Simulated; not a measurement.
# Squeezing and stretching InP3

Reference cell: an entry of the Crystallography Open Database (COD), ions relaxed with PBE at fixed cell.

```cif
data_InP3
_symmetry_space_group_name_H-M 'R-3m:H'
_symmetry_Int_Tables_number 166
_cell_length_a 7.4490
_cell_length_b 7.4490
_cell_length_c 9.8850
_cell_angle_alpha 90.000
_cell_angle_beta 90.000
_cell_angle_gamma 120.000
loop_
_atom_site_label
_atom_site_type_symbol
_atom_site_symmetry_multiplicity
_atom_site_Wyckoff_symbol
_atom_site_fract_x
_atom_site_fract_y
_atom_site_fract_z
In In 6 c 0.0000 0.0000 0.2741
P P 18 h 0.1845 0.8155 0.6108
```

One atom of each set is listed; the run and its k-mesh use a cell of 8 atoms with edges of 5.42, 5.42, 5.42 Å.

All values are calculated (DFT, PBE, plane waves and PAW, scalar-relativistic, 420 eV cutoff, Γ-centred 9×9×9 k-points, Fermi–Dirac smearing 0.05 eV), not measured.

The cell is scaled uniformly, and the ions relax again at each size.

| V/V₀ | pressure (GPa) |
| --- | --- |
| 0.94 | 7.4 |
| 0.96 | ? |
| 0.98 | 4.0 |
| 1.00 | 2.6 |
| 1.02 | 1.3 |
| 1.04 | 0.2 |
| 1.06 | -0.8 |

Q: Estimate the row at V/V₀ = 0.96, the equilibrium volume and the bulk modulus.

A: pressure (GPa): 5.6. Worked: a parabola in ln(V/V₀) through the other 6 rows gives 5.6 GPa there. It crosses zero pressure at V/V₀ = 1.044, the equilibrium volume of this functional, where the bulk modulus is B = −dP/d ln V = 53 GPa. The shape of the cell is held, so in this non-cubic crystal both values are those of uniform scaling, and B is an upper bound to the hydrostatic one.

Run times: 7 timed runs behind this (inputs of 8 atoms) took 50 to 66 s of wall time each (median 56 s), on one thread of Intel Xeon Platinum 8488C (Sapphire Rapids). Launch command: `dft run input.yaml --threads 1 --pin off --max-ram 3072MiB --backend cpu --events-out ev --progress --plain --runs-dir out`. The hosts were shared with other jobs. The program was a development build.
